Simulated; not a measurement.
# RbCl: the cost of one run

Method: DFT LDA, scalar-relativistic, plane waves, PAW.

40 further runs of the same task are left out: 40 set aside as unsound or not needed.

### Step 1. The structure to begin with

It takes space group Fm-3m (No. 225, cubic). The conventional cell has a = 6.377 Å, b = 6.377 Å, c = 6.377 Å, α = 90.00°, β = 90.00°, γ = 90.00°. Rb (site symmetry m-3m) has 6 Cl at 3.19 Å as nearest neighbours. Cl (site symmetry m-3m) has 6 Rb at 3.19 Å as nearest neighbours.

As a file:

```xyz
2
Lattice="0.0000 3.1885 3.1885 3.1885 0.0000 3.1885 3.1885 3.1885 0.0000" Properties=species:S:1:pos:R:3 pbc="T T T"
Rb    0.0000    0.0000    0.0000
Cl    3.1885    3.1885    3.1885
```

It is the result of an earlier relaxation at this level (volume 32.42 Å³/atom; gap on the mesh: 4.85 eV).

### Step 2. Plan of the line

The energy is mapped over volume and the cell's shape.

The axes are (1) volume per atom: 9 values from 29.82 to 35.01 Å³; (2) length along [111] over the lengths across it, relative to the cubic cell: 9 values from 0.834 to 1.200.

Nothing else is relaxed (symmetry fixes all fractional coordinates). Energies count from the relaxed crystal. Points are written as (first, second).

### Step 3. Point (29.82 Å³, 1.095)

File input.yaml:

```yaml
crystal:
  lattice:
    - [0.1911375035, 3.1995976844, 3.1995976844]
    - [3.1995976844, 0.1911375035, 3.1995976844]
    - [3.1995976844, 3.1995976844, 0.1911375035]
  atoms:
    - { symbol: Rb, position: [0.0, 0.0, 0.0] }
    - { symbol: Cl, position: [0.5, 0.5, 0.5] }
basis:
  ecutwfc: 420
kpoints:
  mp_grid: { grid: [8, 8, 8] }
hamiltonian:
  xc: lda
scf:
  occupations: { method: gaussian, width: 0.05 }
output:
  forces: true
  stress: true
  eigenvalues: true
```

The run is started by

```
> dft run input.yaml --threads 1 --pin off --max-ram 2048MiB --backend cpu --events-out ev --progress --plain --runs-dir out
```

**Question.** How long does this run take on 1 thread of AMD EPYC 7R43 (Zen 3), shared host, and how much memory does it need?

About 2.3 s, with a peak of 0.35 GiB.
